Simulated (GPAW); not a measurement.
# GdMg (Pm-3m) in GPAW: convergence with bands over the usual count

Aim: find how far bands over the usual count must go before the results for GdMg settle, at PBE. This setting moves, with any that are tied to it; all else stays.

Program: GPAW 26.7.0. These are calculated values, not measurements. Logs are shortened: lines on timing, memory, paths and dates and some standing lists are left out, and cuts for length are marked. The log counts tension as positive stress, the text compression.

## (1) The crystal as given

Symmetry: Pm-3m, No. 221, cubic system. The conventional cell has a = 3.824 Å, b = 3.824 Å, c = 3.824 Å, α = 90.00°, β = 90.00°, γ = 90.00°. Around Gd (site symmetry m-3m) lie 8 Mg at 3.31 Å. Mg (site symmetry m-3m) is surrounded by 8 Gd at 3.31 Å.

## (2) With bands over the usual count 0.72

run.py

```python
from ase.dft.bandgap import bandgap
from ase.io import read, write
from ase.units import GPa
from gpaw import GPAW, PW

atoms = read('POSCAR')
atoms.set_initial_magnetic_moments([7.0, 0.0])

calc = GPAW(mode=PW(800),
            xc='PBE',
            kpts={'size': (5, 5, 5), 'gamma': True},
            occupations={'name': 'fermi-dirac', 'width': 0.05},
            nbands=20,
            convergence={'density': 1e-05, 'energy': 1e-05},
            maxiter=100,
            txt='gpaw.txt')
atoms.calc = calc
energy = atoms.get_potential_energy()
forces = atoms.get_forces()
stress = atoms.get_stress()
calc.write('gs.gpw')
write('result.traj', atoms)
print(f'Energy: {energy:.6f} eV')
print('Forces (eV/A):')
print(forces.round(4))
print('Stress (GPa):', (stress / GPa).round(3))
print('Moments:', calc.get_magnetic_moments().round(3))
print('Fermi level:', round(calc.get_fermi_level(), 4), 'eV')
print(f'Gap: {bandgap(calc)[0]:.4f} eV, direct: {bandgap(calc, direct=True)[0]:.4f} eV')
```

POSCAR

```
GdMg
1.0
    3.8240000000      0.0000000000      0.0000000000
    0.0000000000      3.8240000000      0.0000000000
    0.0000000000      0.0000000000      3.8240000000
Gd Mg
1 1
Direct
    0.0000000000      0.0000000000      0.0000000000
    0.5000000000      0.5000000000      0.5000000000
```

Potentials or basis: GPAW PAW data sets (gpaw-data 1.2.1), pw.

Run with:

```sh
OMP_NUM_THREADS=1 python run.py
```

gpaw.txt:

```text
__  _  _
 | _ |_)|_||  |
 |__||  | ||/\| - 26.7.0

Input parameters:
  mode=PW(ecut=800.0),
  convergence={'density': 1e-05, 'energy': 1e-05},
  kpts=MonkhorstPack(size=(5, 5, 5), gamma=True),
  maxiter=100,
  nbands=20,
  occupations=Occupations(name='fermi-dirac', width=0.05),
  xc=XC(name='PBE')

Diagonalizing LCAO Hamiltonian
Converting LCAO to pw mode
   .--------.
  /|        |
 * |        |
 | |        |
 | |   Mg   |
 | .--------.
 |/        /
 Gd-------*

Atoms  # Å, Bohr magnetons
|   | symbol |        x |        y |        z |    initial magnetic moments |
|---|--------|----------|----------|----------|-----------------------------|
| 0 |     Gd | 0.000000 | 0.000000 | 0.000000 | ( 0.0000,  0.0000,  7.0000) |
| 1 |     Mg | 1.912000 | 1.912000 | 1.912000 | ( 0.0000,  0.0000,  0.0000) |

Unit cell  # Å
| periodic |        x |        y |        z |  lengths |    angles |
|----------|----------|----------|----------|----------|-----------|
|      yes | 3.824000 | 0.000000 | 0.000000 | 3.824000 | 90.000000 |
|      yes | 0.000000 | 3.824000 | 0.000000 | 3.824000 | 90.000000 |
|      yes | 0.000000 | 0.000000 | 3.824000 | 3.824000 | 90.000000 |

Number of symmetries: 48
Symmetry operations  # r_c * U_cc + t_c -> r_c
|    | kind |            matrix            |
|----|------|------------------------------|
|  0 |  E   |  1, 0, 0,  0, 1, 0,  0, 0, 1 |
|  1 |  σ   |  1, 0, 0,  0, 1, 0,  0, 0,-1 |
|  2 |  σ   |  1, 0, 0,  0, 0, 1,  0, 1, 0 |
|  3 |  C4  |  1, 0, 0,  0, 0, 1,  0,-1, 0 |
|  4 |  C4  |  1, 0, 0,  0, 0,-1,  0, 1, 0 |
|  5 |  σ   |  1, 0, 0,  0, 0,-1,  0,-1, 0 |
|  6 |  σ   |  1, 0, 0,  0,-1, 0,  0, 0, 1 |
|  7 |  C2  |  1, 0, 0,  0,-1, 0,  0, 0,-1 |
|  8 |  σ   |  0, 1, 0,  1, 0, 0,  0, 0, 1 |
|  9 |  C2  |  0, 1, 0,  1, 0, 0,  0, 0,-1 |
| 10 |  C3  |  0, 1, 0,  0, 0, 1,  1, 0, 0 |
| 11 |  S6  |  0, 1, 0,  0, 0, 1, -1, 0, 0 |
| 12 |  S6  |  0, 1, 0,  0, 0,-1,  1, 0, 0 |
| 13 |  C3  |  0, 1, 0,  0, 0,-1, -1, 0, 0 |
| 14 |  C4  |  0, 1, 0, -1, 0, 0,  0, 0, 1 |
| 15 |  S4  |  0, 1, 0, -1, 0, 0,  0, 0,-1 |
| 16 |  C3  |  0, 0, 1,  1, 0, 0,  0, 1, 0 |
| 17 |  S6  |  0, 0, 1,  1, 0, 0,  0,-1, 0 |
| 18 |  σ   |  0, 0, 1,  0, 1, 0,  1, 0, 0 |
| 19 |  C4  |  0, 0, 1,  0, 1, 0, -1, 0, 0 |
| 20 |  C2  |  0, 0, 1,  0,-1, 0,  1, 0, 0 |
| 21 |  S4  |  0, 0, 1,  0,-1, 0, -1, 0, 0 |
| 22 |  S6  |  0, 0, 1, -1, 0, 0,  0, 1, 0 |
| 23 |  C3  |  0, 0, 1, -1, 0, 0,  0,-1, 0 |
| 24 |  S6  |  0, 0,-1,  1, 0, 0,  0, 1, 0 |
| 25 |  C3  |  0, 0,-1,  1, 0, 0,  0,-1, 0 |
| 26 |  C4  |  0, 0,-1,  0, 1, 0,  1, 0, 0 |
| 27 |  σ   |  0, 0,-1,  0, 1, 0, -1, 0, 0 |
| 28 |  S4  |  0, 0,-1,  0,-1, 0,  1, 0, 0 |
| 29 |  C2  |  0, 0,-1,  0,-1, 0, -1, 0, 0 |
| 30 |  C3  |  0, 0,-1, -1, 0, 0,  0, 1, 0 |
| 31 |  S6  |  0, 0,-1, -1, 0, 0,  0,-1, 0 |
| 32 |  C4  |  0,-1, 0,  1, 0, 0,  0, 0, 1 |
| 33 |  S4  |  0,-1, 0,  1, 0, 0,  0, 0,-1 |
| 34 |  S6  |  0,-1, 0,  0, 0, 1,  1, 0, 0 |
| 35 |  C3  |  0,-1, 0,  0, 0, 1, -1, 0, 0 |
| 36 |  C3  |  0,-1, 0,  0, 0,-1,  1, 0, 0 |
| 37 |  S6  |  0,-1, 0,  0, 0,-1, -1, 0, 0 |
| 38 |  σ   |  0,-1, 0, -1, 0, 0,  0, 0, 1 |
| 39 |  C2  |  0,-1, 0, -1, 0, 0,  0, 0,-1 |
| 40 |  σ   | -1, 0, 0,  0, 1, 0,  0, 0, 1 |
| 41 |  C2  | -1, 0, 0,  0, 1, 0,  0, 0,-1 |
| 42 |  C2  | -1, 0, 0,  0, 0, 1,  0, 1, 0 |
| 43 |  S4  | -1, 0, 0,  0, 0, 1,  0,-1, 0 |
| 44 |  S4  | -1, 0, 0,  0, 0,-1,  0, 1, 0 |
| 45 |  C2  | -1, 0, 0,  0, 0,-1,  0,-1, 0 |
| 46 |  C2  | -1, 0, 0,  0,-1, 0,  0, 0, 1 |
| 47 |  i   | -1, 0, 0,  0,-1, 0,  0, 0,-1 |

BZ-sampling:
  Number of BZ points: 125
  Number of IBZ points: 10

  Monkhorst-Pack size: [5, 5, 5]
  Monkhorst-Pack shift: [0, 0, 0]

K-points  # in reciprocal-cell coordinates
|   |                                coordinates |     weight |
|---|--------------------------------------------|------------|
| 0 | (  0.00000000,   0.00000000,   0.00000000) | 0.00800000 |
| 1 | (  0.20000000,   0.00000000,   0.00000000) | 0.04800000 |
| 2 | (  0.20000000,   0.20000000,   0.00000000) | 0.09600000 |
| 3 | (  0.20000000,   0.20000000,   0.20000000) | 0.06400000 |
| 4 | (  0.40000000,   0.00000000,   0.00000000) | 0.04800000 |
| 5 | (  0.40000000,   0.20000000,   0.00000000) | 0.19200000 |
| 6 | (  0.40000000,   0.20000000,   0.20000000) | 0.19200000 |
| 7 | (  0.40000000,   0.40000000,   0.00000000) | 0.09600000 |
| 8 | (  0.40000000,   0.40000000,   0.20000000) | 0.19200000 |
| 9 | (  0.40000000,   0.40000000,   0.40000000) | 0.06400000 |

Plane wave coefficients: 2899
Cutoff: 800.0 eV

Spin-components: 2 (collinear spins)
Bands:           20
Projectors:      13
Spin-degeneracy: 1
Datatype:        complex128

Parallelization:
  kpt:    1
  domain: 1
  band:   1

Density:
  Valence electrons: 28.0
  Components: 2
  Grid points: [25 25 25]
  Charge: 0.0  # |e|

Potential:
  Grid points: [25 25 25]

species:
  Gd:
    name:    Gadolinium
    Z:       64.0
    valence: 18
    core:    46
    charge:  0.0  # [|e|]
    compensation charges:
      type: gauss
      rc: 0.35  # [Å]
      lmax: 2
    cutoffs:
      filter: 1.17  # [Å]
      core: 1.83  # [Å]
    projectors
    | kind |    occ | energy [eV] | rcut [Å] |
    |------|--------|-------------|----------|
    |   5s |  2.000 |     -49.740 |    1.164 |
    |   6s |  2.000 |      -4.126 |    1.164 |
    |   5p |  6.000 |     -27.264 |    1.164 |
    |   6p |  0.000 |      -1.333 |    1.164 |
    |   5d |  1.000 |      -2.532 |    1.164 |
    |   4f |  7.000 |      -8.689 |    1.164 |
    |    d |        |      24.679 |    1.164 |
    |    f |        |      18.522 |    1.164 |

    Using partial waves for Gd as LCAO basis

  Mg:
    name:    Magnesium
    Z:       12.0
    valence: 10
    core:    2
    charge:  0.0  # [|e|]
    compensation charges:
      type: gauss
      rc: 0.33  # [Å]
      lmax: 2
    cutoffs:
      filter: 1.86  # [Å]
      core: 0.54  # [Å]
    projectors
    | kind |    occ | energy [eV] | rcut [Å] |
    |------|--------|-------------|----------|
    |   2s |  2.000 |     -79.840 |    1.090 |
    |   3s |  2.000 |      -4.705 |    1.090 |
    |   2p |  6.000 |     -46.613 |    1.085 |
    |   3p |  0.000 |      -1.330 |    1.085 |
    |    d |        |       0.000 |    1.037 |

    Using partial waves for Mg as LCAO basis

Reference energy: -312151.218814  # eV

eigensolver:
  PPCG
  Converge bands: occupied
  niter=2

density mixing:
  MSR1-Mixer
  Pratt-step length: 0.05
  Maximum mixing coefficient: 0.75
  Old densities: 10
  SVD Regularization: 0.005
  Good broyden scale: 1.0
  Trust region scale: 1.0
  Backstep threshold: 4.0
  History deletion threshold: 6.0
  Fourier metric: weight=20.0, sigma=0.015

occupation numbers:
  Fermi-Dirac:
    width: 0.0500  # eV

poisson solver:
  ecut: 6400.0  # eV

xc functional:
  name: PBE with 2 nearest neighbor stencil

convergence criteria:
- Maximum integral of absolute [dens]ity change: 1e-05 electrons / valence electron
- Maximum [total energy] change in last 3 cyles: 1e-05 eV / valence electron
- Maximum integral of absolute [eigenst]ate change: 4e-08 eV^2 / valence electron
maximum number of iterations: 100

SCF iterations
|iter     | |      energy | eigst |  dens |  magmom |
|---------|-|-------------|-------|-------|---------|
|iter:   1| |  -29.055300 | +0.80 |       |  +7.0030|
|iter:   2| |  -15.991296 | +0.43 | -0.26 |  +6.7917|
|iter:   3| |  -15.892693 | -0.32 | -1.16 |  +6.8328|
|iter:   4| |  -15.948726 | -0.42 | -1.20 |  +7.1229|
|iter:   5| |  -15.520360 | -1.01 | -0.93 |  +6.9743|
|iter:   6| |  -16.249867 | -1.02 | -1.36 |  +7.2096|
|iter:   7| |  -15.555209 | -0.78 | -0.83 |  +7.0959|
|iter:   8| |  -15.526367 | -2.47 | -1.47 |  +7.1974|
|iter:   9| |  -15.514151 | -3.10 | -1.61 |  +7.2260|
|iter:  10| |  -15.511628 | -2.21 | -1.68 |  +7.3626|
|iter:  11| |  -15.513568 | -3.43 | -1.97 |  +7.3603|
|iter:  12| |  -15.522567 | -2.99 | -1.94 |  +7.5237|
|iter:  13| |  -15.526636 | -3.56 | -2.19 |  +7.6612|
|iter:  14| |  -15.528797 | -4.04 | -2.55 |  +7.7070|
|iter:  15| |  -15.528971 | -4.76 | -2.52 |  +7.7438|
|iter:  16| |  -15.528623 | -4.52 | -2.72 |  +7.7636|
|iter:  17| |  -15.528442 | -4.88 | -3.13 |  +7.7749|
|iter:  18| |  -15.528449c| -6.53 | -4.31 |  +7.7748|
|iter:  19| |  -15.528446c| -7.62c| -4.71 |  +7.7744|
|iter:  20| |  -15.528445c| -7.85c| -5.20c|  +7.7744|

Converged in 20 steps
Energy contributions relative to reference atoms: (reference = -312151.218814)

Energy contributions:
  Kinetic:          34.099653
  Coulomb:         -28.277987
  Zero:             -0.579098
  External:          0.000000
  Xc:              -20.760755
  Entropy:          -0.020519
  Spinorbit:         0.000000
  ----------------------------
  Free energy:     -15.538705
  Extrapolated:    -15.528445

dipole moment: (-21.351217, -21.351217, -21.351217)  # |e|*Ang

Total magnetic moment: (0.000000, 0.000000, 7.774397)

Local magnetic moments
|        x |        y |        z |
|----------|----------|----------|
| 0.000000 | 0.000000 | 7.011764 |  # Gd   0
| 0.000000 | 0.000000 | 0.004210 |  # Mg   1

Fermi level: 6.509
Eigenvalues  # (at kpt = [0.000, 0.000, 0.000])
| band index |      eig [eV] | occ [0-1] |      eig [eV] | occ [0-1] |
|------------|---------------|-----------|---------------|-----------|
|          0 |       -69.002 |     1.000 |       -68.999 |     1.000 |
|        ... |               |           |               |           |
|          6 |       -16.216 |     1.000 |       -13.779 |     1.000 |
|          7 |       -16.216 |     1.000 |       -13.779 |     1.000 |
|          8 |         0.640 |     1.000 |         1.171 |     1.000 |
|          9 |         1.755 |     1.000 |         6.801 |     0.003 |
|         10 |         1.755 |     1.000 |         6.801 |     0.003 |
|         11 |         1.755 |     1.000 |         6.959 |     0.000 |
|         12 |         1.761 |     1.000 |         6.959 |     0.000 |
|         13 |         1.761 |     1.000 |         6.959 |     0.000 |
|         14 |         1.761 |     1.000 |         6.968 |     0.000 |
|         15 |         1.776 |     1.000 |         6.968 |     0.000 |
|         16 |         5.699 |     1.000 |         6.968 |     0.000 |
|         17 |         5.699 |     1.000 |         7.001 |     0.000 |
|         18 |         9.841 |     0.000 |        10.961 |     0.000 |
|         19 |         9.841 |     0.000 |        10.961 |     0.000 |

No gap
No difference between direct/indirect transitions

Forces  # eV/Ang
|       x |       y |       z |
|---------|---------|---------|
| 0.00000 | 0.00000 | 0.00000 |  # Gd   0
| 0.00000 | 0.00000 | 0.00000 |  # Mg   1

Stress tensor  # eV/Ang^3
|         x |         y |         z |
|-----------|-----------|-----------|
| -0.001967 |  0.000000 |  0.000000 |
|  0.000000 | -0.001967 |  0.000000 |
|  0.000000 |  0.000000 | -0.001967 |

# Writing to gs.gpw (mode='')
```

Wall time 40 s (1 thread of Arm Neoverse V1, shared host); peak memory 0.2 GiB.

Results:

| Item | Value |
| --- | --- |
| Free energy | -15.5387 eV |
| Pressure | 0.3 GPa |
| Band gap on the k mesh | none (metal or under the smearing width) |
| Net moment | 7.77 μB per cell |
| Site moments | Gd +7.01; Mg +0.00 μB |

## (3) With bands over the usual count 0.8

Changes to run.py since step 2:

```diff
@@ -12,3 +12,3 @@
             occupations={'name': 'fermi-dirac', 'width': 0.05},
-            nbands=20,
+            nbands=22,
             convergence={'density': 1e-05, 'energy': 1e-05},
```

POSCAR is that of step 2.

Potentials or basis: GPAW PAW data sets (gpaw-data 1.2.1), pw.

Run with:

```sh
OMP_NUM_THREADS=1 python run.py
```

It took 44 s on 1 thread of Arm Neoverse V1, shared host; peak memory 0.21 GiB.

It converged, with:

- Free energy: -15.5387 eV
- Pressure: 0.3 GPa
- Band gap on the k mesh: none (metal or under the smearing width)
- Net moment: 7.77 μB per cell
- Site moments: Gd +7.01; Mg +0.00 μB

## (4) With bands over the usual count 0.9

Changes to run.py since step 3:

```diff
@@ -12,3 +12,3 @@
             occupations={'name': 'fermi-dirac', 'width': 0.05},
-            nbands=22,
+            nbands=25,
             convergence={'density': 1e-05, 'energy': 1e-05},
```

POSCAR is that of step 3.

Run with:

```sh
OMP_NUM_THREADS=1 python run.py
```

It took 48 s on 1 thread of Arm Neoverse V1, shared host; peak memory 0.21 GiB.

The run converged. Its results:

* Free energy: -15.5387 eV
* Pressure: 0.3 GPa
* Band gap on the k mesh: none (metal or under the smearing width)
* Net moment: 7.77 μB per cell
* Site moments: Gd +7.01; Mg +0.00 μB

## (5) With bands over the usual count 1

Changes to run.py since step 4:

```diff
@@ -12,3 +12,3 @@
             occupations={'name': 'fermi-dirac', 'width': 0.05},
-            nbands=25,
+            nbands=28,
             convergence={'density': 1e-05, 'energy': 1e-05},
```

POSCAR is that of step 4.

Run with:

```sh
OMP_NUM_THREADS=1 python run.py
```

Wall time 53 s (1 thread of Arm Neoverse V1, shared host); peak memory 0.21 GiB.

The run converged. Its results:

| Property | Result |
| --- | --- |
| Free energy | -15.5387 eV |
| Pressure | 0.3 GPa |
| Band gap on the k mesh | none (metal or under the smearing width) |
| Net moment | 7.77 μB per cell |
| Site moments | Gd +7.01; Mg +0.00 μB |

## (6) With bands over the usual count 1.3

Changes to run.py since step 5:

```diff
@@ -12,3 +12,3 @@
             occupations={'name': 'fermi-dirac', 'width': 0.05},
-            nbands=28,
+            nbands=36,
             convergence={'density': 1e-05, 'energy': 1e-05},
```

POSCAR is that of step 5.

Potentials or basis: GPAW PAW data sets (gpaw-data 1.2.1), pw.

Run with:

```sh
OMP_NUM_THREADS=1 python run.py
```

Wall time 69 s (1 thread of Arm Neoverse V1, shared host); peak memory 0.22 GiB.

The run converged. Its results:

```
Free energy            : -15.5387 eV
Pressure               : 0.3 GPa
Band gap on the k mesh : none (metal or under the smearing width)
Net moment             : 7.77 μB per cell
Site moments           : Gd +7.01; Mg +0.00 μB
```

## (7) With bands over the usual count 1.7

Changes to run.py since step 6:

```diff
@@ -12,3 +12,3 @@
             occupations={'name': 'fermi-dirac', 'width': 0.05},
-            nbands=36,
+            nbands=47,
             convergence={'density': 1e-05, 'energy': 1e-05},
```

POSCAR is that of step 6.

Run with:

```sh
OMP_NUM_THREADS=1 python run.py
```

Wall time 92 s (1 thread of Arm Neoverse V1, shared host); peak memory 0.23 GiB.

It converged, with:

- Free energy: -15.5387 eV
- Pressure: 0.3 GPa
- Band gap on the k mesh: none (metal or under the smearing width)
- Net moment: 7.77 μB per cell
- Site moments: Gd +7.01; Mg +0.00 μB

## (8) With bands over the usual count 2.5

Changes to run.py since step 7:

```diff
@@ -12,3 +12,3 @@
             occupations={'name': 'fermi-dirac', 'width': 0.05},
-            nbands=47,
+            nbands=69,
             convergence={'density': 1e-05, 'energy': 1e-05},
```

POSCAR is that of step 7.

Run with:

```sh
OMP_NUM_THREADS=1 python run.py
```

Wall time 2.4 min (1 thread of Arm Neoverse V1, shared host); peak memory 0.25 GiB.

Results (log left out):

| Item | Value |
| --- | --- |
| Free energy | -15.5387 eV |
| Pressure | 0.3 GPa |
| Band gap on the k mesh | none (metal or under the smearing width) |
| Net moment | 7.77 μB per cell |
| Site moments | Gd +7.01; Mg +0.00 μB |

## (9) The series at a glance

| bands over the usual count | energy less the tightest run, at zero smearing (meV/atom) | SCF cycles | CPU time (s) | peak memory (GiB) |
| --- | --- | --- | --- | --- |
| 0.72 | 0.00 | 20 | 40 | 0.2 |
| 0.8 | 0.00 | 20 | 44 | 0.21 |
| 0.9 | 0.00 | 20 | 48 | 0.21 |
| 1 | 0.00 | 20 | 53 | 0.21 |
| 1.3 | 0.00 | 21 | 69 | 0.22 |
| 1.7 | 0.00 | 21 | 92 | 0.23 |
| 2.5 | 0.00 | 22 | 140 | 0.25 |

Against the tightest run, the energy stays within 1 meV/atom from 0.72 on. The tightest run that finished is the yardstick and may itself not be fully converged.

Caveats: one-centre terms of the f shell are cut off; spin-orbit coupling is left out, which moves the levels of the heavy elements; without U or exact exchange the f levels are misplaced, which can shift volumes.
